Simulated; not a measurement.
# Li2Si2O5: from the listed structure to its properties, part 3 of 4

This session takes Li2Si2O5 and sets out to find the equilibrium cell and compute bands, density of states and charges.

DFT PBE, scalar-relativistic, plane waves, PAW. The steps go on from the part before.

## Step 4: The relaxation

File input.yaml:

```yaml
crystal:
  lattice:
    - [2.937269748, -7.381989195, 0.0]
    - [2.937269748, 7.381989195, 0.0]
    - [0.0, 0.0, 4.8353956702]
  atoms:
    - { symbol: Li, position: [0.9055537721, 0.7903888497, 0.5051535302] }
    - { symbol: Li, position: [0.0944462279, 0.2096111503, 0.5051535302] }
    - { symbol: Li, position: [0.2096111503, 0.0944462279, 0.0051535302] }
    - { symbol: Li, position: [0.7903888497, 0.9055537721, 0.0051535302] }
    - { symbol: Si, position: [0.4921876937, 0.1964307345, 0.5082141734] }
    - { symbol: Si, position: [0.5078123063, 0.8035692655, 0.5082141734] }
    - { symbol: Si, position: [0.8035692655, 0.5078123063, 0.0082141734] }
    - { symbol: Si, position: [0.1964307345, 0.4921876937, 0.0082141734] }
    - { symbol: O, position: [0.2396680591, 0.0967899423, 0.6000555113] }
    - { symbol: O, position: [0.7603319409, 0.9032100577, 0.6000555113] }
    - { symbol: O, position: [0.9032100577, 0.7603319409, 0.1000555113] }
    - { symbol: O, position: [0.0967899423, 0.2396680591, 0.1000555113] }
    - { symbol: O, position: [0.7298733594, 0.455679655, 0.6734576838] }
    - { symbol: O, position: [0.2701266406, 0.544320345, 0.6734576838] }
    - { symbol: O, position: [0.544320345, 0.2701266406, 0.1734576838] }
    - { symbol: O, position: [0.455679655, 0.7298733594, 0.1734576838] }
    - { symbol: O, position: [0.5, 0.0, 0.5640782025] }
    - { symbol: O, position: [0.0, 0.5, 0.0640782025] }
basis:
  ecutwfc: 420
kpoints:
  mp_grid: { grid: [4, 4, 6] }
hamiltonian:
  xc: pbe
scf:
  occupations: { method: gaussian, width: 0.02 }
output:
  forces: true
  stress: true
  eigenvalues: true
relax:
  adjacent_minimum: "off"
  f_tol: 0.005
  max_steps: 80
  cell: { stress_tol: 0.05 }
```

Started as:

```
$ dft run input.yaml --threads 8 --pin off --max-ram 22528MiB --backend cpu --events-out ev --progress --plain --runs-dir out
```

Log:

```text
Warning: RAYON_NUM_THREADS=8 ignored (pool sized by the plan → 8); use --threads N
Engine: dft, aarch64-unknown-linux-gnu
Pseudopotentials: kind: paw
Pseudopotential: Li, paw, valence charge 3, recommended cutoff 420 eV (normal), Li.paw
Pseudopotential: Si, paw, valence charge 4, recommended cutoff 420 eV (normal), Si.paw
Pseudopotential: O, paw, valence charge 6, recommended cutoff 420 eV (normal), O.paw
Functional definition: PBE
  parameter kappa = 0.804
  parameter beta = 0.06672455060314922
  exchange = pbe_x(kappa = kappa, mu = beta*pi^2/3)
  correlation = pbe_c(beta = beta)
Crystal: 18 atoms, lattice volume = 209.691 Å³
Basis set: ecut = 420 eV, 4097 PW (Γ), exchange–correlation on 108×108×72 points (8 copies of the dense FFT grid, shifted against one another)
Bands: 62, of which v1, the nominal top of the filled ones, is band 44 counted from 1 (43 counted from 0)
Symmetry: 4 space group operations
Space group: Ccc2 (ITA 37), of the structure as read, at distance tolerance 5.9e-5 Å
k-points: 28 of 96 (time reversal used)
Non-local potential: Li, projectors of the file, l = 0: 3, l = 1: 2, l = 2: 1
Non-local potential: Si, projectors of the file, l = 0: 2, l = 1: 2, l = 2: 2
Non-local potential: O, projectors of the file, l = 0: 2, l = 1: 2, l = 2: 1
PAW form: soft (Blöchl's): semilocal exchange-correlation on the pseudo side does not see the compensation charge
PAW one-centre angular grid: Li, 110 points (default); XC on 64 Gauss nodes
PAW one-centre angular grid: Si, 110 points (default); XC on 64 Gauss nodes
PAW one-centre angular grid: O, 110 points (default); XC on 64 Gauss nodes
Initial density: superposition of atomic densities (neutral atoms: chi_scale 0, normalization atom), corrected by the library's trained network
Initial wavefunctions: pseudopotential atomic-orbital guess
Functional: x = pbe(κ = 0.804, μ = 0.2195149727645171), c = pbe(β = 0.06672455060314922)
SCF iter   1: F=—  HF=-9058.883956 eV  |F-HF|=—  |Δ(HF+E_count)|=         —  Δρ=1.44e-3  dr2=4.01e-3  ethr=1.77e-3  ⟨swp⟩=6.2  Hψ=7895  notcnv=0  defer=133
preconditioner: auto → Resta (q_TF=auto, 2.361 Å⁻¹)  ε∞=3.0  [insulator: Δε(μ)=5.203 eV  Ē_g=16.251 eV  σ=0.020 eV  W_gap=1.00  n_scr=44 (ndim 8)  ℏωp=22.9 eV  f_vac=0.118  D(μ)=0.00/eV (n_scr^D=0)  ε∞_Penn≈3.0]
SCF iter   2: F=—  HF=-9058.887548 eV  |F-HF|=—  |Δ(HF+E_count)|=   3.59e-3  Δρ=8.86e-4  dr2=8.92e-4  ethr=4.55e-6  ⟨swp⟩=2.3  Hψ=3407  notcnv=0  defer=335
SCF iter   3: F=—  HF=-9058.888118 eV  |F-HF|=—  |Δ(HF+E_count)|=   5.70e-4  Δρ=3.72e-4  dr2=2.43e-4  ethr=1.01e-6  ⟨swp⟩=2.0  Hψ=2227  notcnv=0  defer=335
SCF iter   4: F=—  HF=-9058.888391 eV  |F-HF|=—  |Δ(HF+E_count)|=   2.74e-4  Δρ=8.48e-5  dr2=1.44e-5  ethr=2.76e-7  ⟨swp⟩=2.0  Hψ=2333  notcnv=0  defer=335
SCF iter   5: F=—  HF=-9058.888059 eV  |F-HF|=—  |Δ(HF+E_count)|=   3.33e-4  Δρ=3.97e-5  dr2=3.41e-6  ethr=1.64e-8  ⟨swp⟩=2.0  Hψ=2633  notcnv=0  defer=335
SCF iter   6: F=—  HF=-9058.888061 eV  |F-HF|=—  |Δ(HF+E_count)|=   2.08e-6  Δρ=2.94e-5  dr2=1.33e-6  ethr=3.87e-9  ⟨swp⟩=2.0  Hψ=2474  notcnv=0  defer=335
SCF iter   7: F=-9058.888061 eV  HF=-9058.888061 eV  |F-HF|=5.16e-8  |Δ(HF+E_count)|=   4.68e-8  Δρ=4.27e-6  dr2=4.22e-8  ethr=1.14e-10  ⟨swp⟩=12.6  Hψ=10193  notcnv=0
SCF 1 converged in 7 iterations: F = -9058.888061 eV  dr2 = 4.22e-8
relax step   1: F+E_penalty+E_count = -9058.88806064 eV  Δ(F+E_penalty+E_count) = +0.000e0 eV  max|allowed force component| = 4.684e-2 eV/Å  Δτ_max = 0.0000 Å  P = +0.198 GPa  Ω = 209.691 Å³  (7 SCF iters, dr2 threshold 1.00e-7 eV, accepted)
Crystal: 18 atoms, lattice volume = 209.905 Å³
Initial density: handed on by an earlier stage of this run
Initial wavefunctions: those handed on with the density
iter 1 solved again at ethr=1.47e-7 eV; its pass at ethr=3.10e-3 eV (dr2=1.30e-4 eV) is discarded
SCF iter   1: F=—  HF=-9058.888267 eV  |F-HF|=—  |Δ(HF+E_count)|=         —  Δρ=2.39e-4  dr2=1.24e-4  ethr=1.47e-7  ⟨swp⟩=2.6  Hψ=6346  notcnv=0
preconditioner: auto → Resta (q_TF=auto, 2.360 Å⁻¹)  ε∞=3.0  [insulator: Δε(μ)=5.218 eV  Ē_g=16.246 eV  σ=0.020 eV  W_gap=1.00  n_scr=44 (ndim 8)  ℏωp=22.9 eV  f_vac=0.117  D(μ)=0.00/eV (n_scr^D=0)  ε∞_Penn≈3.0]
SCF iter   2: F=—  HF=-9058.888027 eV  |F-HF|=—  |Δ(HF+E_count)|=   2.39e-4  Δρ=1.12e-4  dr2=2.36e-5  ethr=1.41e-7  ⟨swp⟩=2.2  Hψ=2508  notcnv=0
SCF iter   3: F=—  HF=-9058.888024 eV  |F-HF|=—  |Δ(HF+E_count)|=   3.64e-6  Δρ=4.32e-5  dr2=4.49e-6  ethr=2.68e-8  ⟨swp⟩=2.1  Hψ=2477  notcnv=0
SCF iter   4: F=—  HF=-9058.888023 eV  |F-HF|=—  |Δ(HF+E_count)|=   4.94e-7  Δρ=1.07e-5  dr2=2.71e-7  ethr=5.10e-9  ⟨swp⟩=2.1  Hψ=2486  notcnv=0
SCF iter   5: F=-9058.888023 eV  HF=-9058.888023 eV  |F-HF|=4.20e-8  |Δ(HF+E_count)|=   1.24e-7  Δρ=7.45e-6  dr2=9.84e-8  ethr=1.74e-10  ⟨swp⟩=7.9  Hψ=7751  notcnv=0
SCF 2 converged in 5 iterations: F = -9058.888023 eV  dr2 = 9.84e-8
relax step   2: F+E_penalty+E_count = -9058.88802333 eV  Δ(F+E_penalty+E_count) = +3.731e-5 eV  max|allowed force component| = 4.125e-2 eV/Å  Δτ_max = 0.0019 Å  P = +0.101 GPa  Ω = 209.905 Å³  energy of the carried Pulay correction = -7.376e-4 eV  (5 SCF iters, dr2 threshold 1.53e-7 eV, accepted)
Crystal: 18 atoms, lattice volume = 210.211 Å³
iter 1 solved again at ethr=1.00e-6 eV; its pass at ethr=3.10e-3 eV (dr2=8.84e-4 eV) is discarded
SCF iter   1: F=—  HF=-9058.888501 eV  |F-HF|=—  |Δ(HF+E_count)|=         —  Δρ=7.15e-4  dr2=9.30e-4  ethr=1.00e-6  ⟨swp⟩=3.4  Hψ=6601  notcnv=0
preconditioner: auto → Resta (q_TF=auto, 2.360 Å⁻¹)  ε∞=3.0  [insulator: Δε(μ)=5.205 eV  Ē_g=16.235 eV  σ=0.020 eV  W_gap=1.00  n_scr=44 (ndim 8)  ℏωp=22.9 eV  f_vac=0.117  D(μ)=0.00/eV (n_scr^D=0)  ε∞_Penn≈3.0]
SCF iter   2: F=—  HF=-9058.888349 eV  |F-HF|=—  |Δ(HF+E_count)|=   1.53e-4  Δρ=3.64e-4  dr2=2.37e-4  ethr=1.00e-6  ⟨swp⟩=2.3  Hψ=2583  notcnv=0
SCF iter   3: F=—  HF=-9058.888325 eV  |F-HF|=—  |Δ(HF+E_count)|=   2.37e-5  Δρ=1.28e-4  dr2=2.67e-5  ethr=2.70e-7  ⟨swp⟩=2.1  Hψ=2386  notcnv=0
SCF iter   4: F=—  HF=-9058.888005 eV  |F-HF|=—  |Δ(HF+E_count)|=   3.20e-4  Δρ=2.87e-5  dr2=1.32e-6  ethr=3.04e-8  ⟨swp⟩=2.0  Hψ=2968  notcnv=0
SCF iter   5: F=—  HF=-9058.888006 eV  |F-HF|=—  |Δ(HF+E_count)|=   6.63e-7  Δρ=1.11e-5  dr2=2.02e-7  ethr=1.49e-9  ⟨swp⟩=2.0  Hψ=2468  notcnv=0
SCF iter   6: F=-9058.888006 eV  HF=-9058.888006 eV  |F-HF|=1.44e-8  |Δ(HF+E_count)|=   2.95e-8  Δρ=4.05e-6  dr2=2.77e-8  ethr=1.21e-10  ⟨swp⟩=7.5  Hψ=7174  notcnv=0
SCF 3 converged in 6 iterations: F = -9058.888006 eV  dr2 = 2.77e-8
relax step   3: F+E_penalty+E_count = -9058.88800570 eV  Δ(F+E_penalty+E_count) = +1.763e-5 eV  max|allowed force component| = 1.767e-2 eV/Å  Δτ_max = 0.0082 Å  P = -0.048 GPa  Ω = 210.211 Å³  energy of the carried Pulay correction = -1.793e-3 eV  (6 SCF iters, dr2 threshold 1.06e-7 eV, accepted)
[... 9 lines left out ...]
relax step   4: F+E_penalty+E_count = -9058.88818824 eV  Δ(F+E_penalty+E_count) = -1.825e-4 eV  max|allowed force component| = 8.899e-3 eV/Å  Δτ_max = 0.0008 Å  P = -0.010 GPa  Ω = 210.169 Å³  energy of the carried Pulay correction = -1.647e-3 eV  (5 SCF iters, dr2 threshold 2.01e-8 eV, accepted)
[... 9 lines left out ...]
relax step   5: F+E_penalty+E_count = -9058.88828945 eV  Δ(F+E_penalty+E_count) = -1.012e-4 eV  max|allowed force component| = 3.210e-3 eV/Å  Δτ_max = 0.0003 Å  P = +0.001 GPa  Ω = 210.142 Å³  energy of the carried Pulay correction = -1.554e-3 eV  (5 SCF iters, dr2 threshold 4.95e-9 eV, accepted)
Initial wavefunctions: pseudopotential atomic-orbital guess (no wavefunctions were taken with the density)
iter 1 solved again at ethr=3.44e-7 eV; its pass at ethr=3.10e-3 eV (dr2=3.02e-4 eV) is discarded
SCF iter   1: F=—  HF=-9058.890103 eV  |F-HF|=—  |Δ(HF+E_count)|=         —  Δρ=4.87e-5  dr2=2.02e-7  ethr=3.44e-7  ⟨swp⟩=5.3  Hψ=13081  notcnv=0
eigensolver tolerance schedule: the retry pair's looser diagonalisation over-reported the residual by 1495.10 of it (diagonalisation noise at 0.20 of the residual, at the tolerance the schedule requests for it); recorded, not acted on — ethr = c·dr2/N_el stays at c = 1.0e-1
SCF iter   2: F=—  HF=-9058.889911 eV  |F-HF|=—  |Δ(HF+E_count)|=   1.92e-4  Δρ=2.44e-5  dr2=4.96e-8  ethr=2.30e-10  ⟨swp⟩=3.0  Hψ=3618  notcnv=0
SCF iter   3: F=—  HF=-9058.889952 eV  |F-HF|=—  |Δ(HF+E_count)|=   4.09e-5  Δρ=4.49e-6  dr2=2.85e-9  ethr=5.63e-11  ⟨swp⟩=2.0  Hψ=2437  notcnv=0
SCF iter   4: F=—  HF=-9058.889953 eV  |F-HF|=—  |Δ(HF+E_count)|=   1.29e-6  Δρ=4.94e-7  dr2=2.20e-10  ethr=3.24e-12  ⟨swp⟩=2.0  Hψ=2856  notcnv=0
SCF iter   5: F=-9058.889953 eV  HF=-9058.889953 eV  |F-HF|=2.15e-10  |Δ(HF+E_count)|=  2.55e-10  Δρ=2.23e-7  dr2=3.72e-11  ethr=1.00e-12  ⟨swp⟩=6.0  Hψ=6283  notcnv=0
SCF 6 converged in 5 iterations: F = -9058.889953 eV  dr2 = 3.72e-11
relax step   6: F+E_penalty+E_count = -9058.88995339 eV  Δ(F+E_penalty+E_count) = -1.664e-3 eV  max|allowed force component| = 3.180e-3 eV/Å  Δτ_max = 0.0000 Å  P = +0.015 GPa  Ω = 210.142 Å³  stress off target by 2.62e-2 GPa  SCF on the basis re-selected at this cell (its energy is not comparable with the rows above)  (5 SCF iters)
basis re-selected at this cell: Δ(F+E_penalty+E_count) = -1.664e-3 eV, ΔP = +0.014 GPa vs the last step (what re-selecting the basis moved, of the pressure what is left beyond the Pulay correction that the steps carried, after the strain that the cell walked since its last selection, with what the two solves' SCF thresholds leave and, on support functions, any second-order correction that the steps lacked; it is no measure of the basis error at this ecutwfc). This SCF's stress stands 2.62e-2 GPa from its target on what of the cell is left free (relax.cell.stress_tol is 5.00e-2 GPa) and its largest allowed force component is 3.18e-3 eV/Å (relax.f_tol is 5.00e-3 eV/Å): within both
SCF converged after 5 iterations
Free energy (F): -9058.889953 eV
Harris-Foulkes:  -9058.889953 eV  (|F-HF|=2.15e-10)
Internal energy: -9058.889953 eV  (E = F + TS)
E sigma→0 (E₀):  -9058.889953 eV
Fermi energy:    5.071073 eV
--- Per-component energies (eV) ---
  E_band       = -637.673310
  E_kinetic    = 2049.521252
  E_local      = -5263.216647  (includes V_loc(G=0)·N_el)
  E_nonlocal   = 443.496200
  E_hartree    = 1878.739119
  E_xc         = -1012.172770
  E_vxc        = -1197.922325  (∫ρ·V_xc dr)
  E_paw        = -3723.902579  (= ΣΔE_a)
  E_vpaw       = -427.055593  (= ΣTr[D̂ρ^β])
  E_aug_tail   = 0.025611  (compensation charges beyond the density's cutoff)
  E_ewald      = -3431.380141
  E_smearing   = -0.000000  (= −TS)
  E_closure    = -0.000000  (closes the sum)
  Σ components = -9058.889953   (vs F -9058.889953, Δ=0.00e0)
--- Forces (eV/Å), atoms counted from 1 ---
  atom   1  Li     0.00003947     0.00009900     0.00085724
  atom   2  Li    -0.00003947    -0.00009900     0.00085724
  atom   3  Li    -0.00003947     0.00009900     0.00085724
  atom   4  Li     0.00003947    -0.00009900     0.00085724
  atom   5  Si    -0.00048242     0.00065427    -0.00229506
  atom   6  Si     0.00048242    -0.00065427    -0.00229506
  atom   7  Si     0.00048242     0.00065427    -0.00229506
  atom   8  Si    -0.00048242    -0.00065427    -0.00229506
  atom   9  O      0.00010598    -0.00049043    -0.00105104
  atom  10  O     -0.00010598     0.00049043    -0.00105104
  atom  11  O     -0.00010598    -0.00049043    -0.00105104
  atom  12  O      0.00010598     0.00049043    -0.00105104
  atom  13  O     -0.00048616    -0.00025249     0.00091123
  atom  14  O      0.00048616     0.00025249     0.00091123
  atom  15  O      0.00048616    -0.00025249     0.00091123
  atom  16  O     -0.00048616     0.00025249     0.00091123
  atom  17  O     -0.00000000     0.00000000     0.00318359
  atom  18  O     -0.00000000     0.00000000     0.00318359
  max |Σ_I F_I| component: 5.66e-5 eV/Å
--- Stress (GPa, compression-positive) ---
        0.008196       0.000000      -0.000000
        0.000000       0.010515      -0.000000
       -0.000000      -0.000000       0.026220
  P = ⅓ Tr σ = 0.0150 GPa (0.150 kbar)
--- Band table (eV; the first three rows and the last of 28) ---
  k-point 0: bands = ["-39.5395", "-39.5177", "-39.4978", "-39.4963", "-16.8944", "-16.4689", "-15.6842", "-15.2104", "-15.1904", "-15.1329", "-13.8421", "-13.7754", "-13.6892", "-13.6612", "-6.0446", "-5.0761", "-4.5736", "-3.2954", "-3.0835", "-2.9786", "-1.7208", "-1.5196", "-1.1297", "-1.0679", "-0.7675", "-0.2528", "-0.2268", "-0.1847", "-0.0759", "0.2776", "0.5673", "0.6650", "0.7232", "0.9206", "1.1510", "1.1945", "1.6179", "1.6347", "1.6984", "1.7516", "2.0670", "2.0932", "2.1338", "2.3700", "7.6760", "10.3278", "11.2885", "11.3424", "11.4012", "11.7030", "11.9358", "12.1532", "12.2701", "12.5042", "12.5113", "12.7463", "12.8839", "13.4528", "14.0195", "14.0618", "14.1346", "14.4128"]
  k-point 1: bands = ["-39.5380", "-39.5191", "-39.4977", "-39.4964", "-16.8250", "-16.3973", "-15.7806", "-15.2962", "-15.2032", "-15.1364", "-13.8249", "-13.7709", "-13.6962", "-13.6711", "-5.9453", "-4.9222", "-4.6817", "-3.2461", "-3.2004", "-2.9636", "-1.6845", "-1.3942", "-1.0871", "-1.0747", "-0.7793", "-0.3580", "-0.2959", "-0.1457", "-0.0789", "0.2562", "0.6546", "0.6657", "0.6920", "0.8595", "1.0812", "1.1701", "1.5873", "1.6259", "1.6862", "1.7412", "2.0626", "2.0814", "2.1966", "2.3936", "8.0010", "10.3369", "11.1838", "11.2945", "11.3500", "11.5379", "11.8982", "11.9254", "11.9415", "12.5030", "12.6762", "12.9262", "12.9406", "13.4793", "13.7854", "14.0336", "14.2700", "14.5178"]
  k-point 2: bands = ["-39.5340", "-39.5231", "-39.4974", "-39.4967", "-16.6285", "-16.1939", "-16.0295", "-15.5647", "-15.1855", "-15.1472", "-13.7848", "-13.7578", "-13.7145", "-13.6989", "-5.6822", "-4.9651", "-4.5328", "-3.6142", "-3.0049", "-2.9190", "-1.5164", "-1.1652", "-1.0119", "-0.9748", "-0.7790", "-0.4792", "-0.4453", "-0.2732", "-0.1952", "-0.0797", "0.7036", "0.7188", "0.7296", "0.9015", "1.0088", "1.0923", "1.5065", "1.6321", "1.6684", "1.6761", "2.1009", "2.1243", "2.3334", "2.4366", "8.8043", "10.4981", "10.7096", "11.1080", "11.1565", "11.2050", "11.5650", "11.6239", "11.7897", "12.0954", "12.9007", "12.9084", "13.5273", "13.6017", "13.8274", "14.1669", "14.3335", "14.6549"]
  k-point 27: bands = ["-39.5285", "-39.5285", "-39.4971", "-39.4971", "-16.3322", "-16.3322", "-15.9093", "-15.9093", "-15.1619", "-15.1619", "-13.8144", "-13.8144", "-13.6566", "-13.6566", "-5.3881", "-5.3881", "-3.9913", "-3.9913", "-2.9177", "-2.9177", "-1.1180", "-1.1180", "-1.0826", "-1.0826", "-0.6313", "-0.6313", "-0.3963", "-0.3963", "0.1595", "0.1595", "0.1879", "0.1879", "0.6985", "0.6985", "1.1324", "1.1324", "1.4990", "1.4990", "1.6937", "1.6937", "2.3227", "2.3227", "2.3365", "2.3365", "10.0499", "10.0499", "10.4651", "10.4651", "11.4136", "11.4136", "11.4775", "11.4775", "11.8287", "11.8287", "12.7303", "12.7303", "13.3705", "13.3705", "13.7594", "13.7594", "14.8624", "14.8624"]
--- Relaxed structure (5 steps of the walk, 5 accepted, 1 SCFs on fresh bases) ---
  F+E_penalty+E_count = -9058.88995339 eV   max|allowed force component| = 3.180e-3 eV/Å   (the final SCF, on the basis selected at the relaxed cell)
  cell:  # Å, volume = 210.1420 Å³
    - [2.938141722125188, -7.384098084882944, -3.041121794304016e-19]
    - [2.938141722125188, 7.384098084882944, -3.0411217943039937e-19]
    - [-5.0063591084002965e-19, 7.372236763107527e-34, 4.8429788627328305]
  atoms:
    - { symbol: Li, position: [0.9054736526197763, 0.7903360683983739, 0.5030034477448083] }
    - { symbol: Li, position: [0.09452634738022354, 0.20966393160162605, 0.5030034477448083] }
    - { symbol: Li, position: [0.20966393160162605, 0.09452634738022354, 0.003003447744808414] }
    - { symbol: Li, position: [0.7903360683983739, 0.9054736526197763, 0.003003447744808414] }
    - { symbol: Si, position: [0.49228870248086803, 0.19645295190337347, 0.5082273255013888] }
    - { symbol: Si, position: [0.5077112975191318, 0.8035470480966265, 0.5082273255013888] }
    - { symbol: Si, position: [0.8035470480966265, 0.5077112975191318, 0.008227325501388832] }
    - { symbol: Si, position: [0.19645295190337347, 0.49228870248086803, 0.008227325501388832] }
    - { symbol: O, position: [0.24007637824821337, 0.09703657327878544, 0.6011521940496813] }
    - { symbol: O, position: [0.7599236217517863, 0.9029634267212142, 0.6011521940496813] }
    - { symbol: O, position: [0.9029634267212142, 0.7599236217517863, 0.10115219404968122] }
    - { symbol: O, position: [0.09703657327878544, 0.24007637824821337, 0.10115219404968122] }
    - { symbol: O, position: [0.7297245878081999, 0.4555057847146056, 0.6742063491006618] }
    - { symbol: O, position: [0.2702754121918002, 0.5444942152853944, 0.6742063491006618] }
    - { symbol: O, position: [0.5444942152853944, 0.2702754121918002, 0.17420634910066188] }
    - { symbol: O, position: [0.4555057847146056, 0.7297245878081999, 0.17420634910066188] }
    - { symbol: O, position: [0.5, -2.7707468719404508e-17, 0.5646613671069193] }
    - { symbol: O, position: [-2.775006672506486e-17, 0.5, 0.06466136710691929] }
```

Wall time 31 s (8 threads of Arm Neoverse V1, shared host); peak memory 1 GiB.

Step by step:

| step | E - E(step 1) (eV/cell) | largest force component (eV/Å) | pressure (GPa) | volume (Å³) |
| --- | --- | --- | --- | --- |
| 1 | 0.0000 | 0.0468 | 0.20 | 209.69 |
| 2 | 0.0000 | 0.0413 | 0.10 | 209.90 |
| 3 | 0.0001 | 0.0177 | -0.05 | 210.21 |
| 4 | -0.0001 | 0.0089 | -0.01 | 210.17 |
| 5 | -0.0002 | 0.0032 | 0.00 | 210.14 |
| 6 | -0.0019 | 0.0032 | 0.01 | 210.14 |

Step 1 is the start. Step 6 repeats the geometry before it on a plane-wave basis chosen anew for that cell, so its energy need not be comparable with the rows above.

Lengths and angles in the start's conventional setting:

|  | before | after | change |
| --- | --- | --- | --- |
| a (Å) | 5.875 | 5.876 | 0.0 % |
| b (Å) | 14.764 | 14.768 | 0.0 % |
| c (Å) | 4.835 | 4.843 | +0.2 % |
| volume (Å³/atom) | 11.65 | 11.67 | +0.2 % |
| shortest distance (Å) | 1.594 | 1.595 | 0.0 % |
| space group (0.01 Å) | Ccc2 | Ccc2 | same |

Forces and stress were held to the start's 4 operations: a distortion of lower symmetry was not tested.

[end of part 3 of 4]
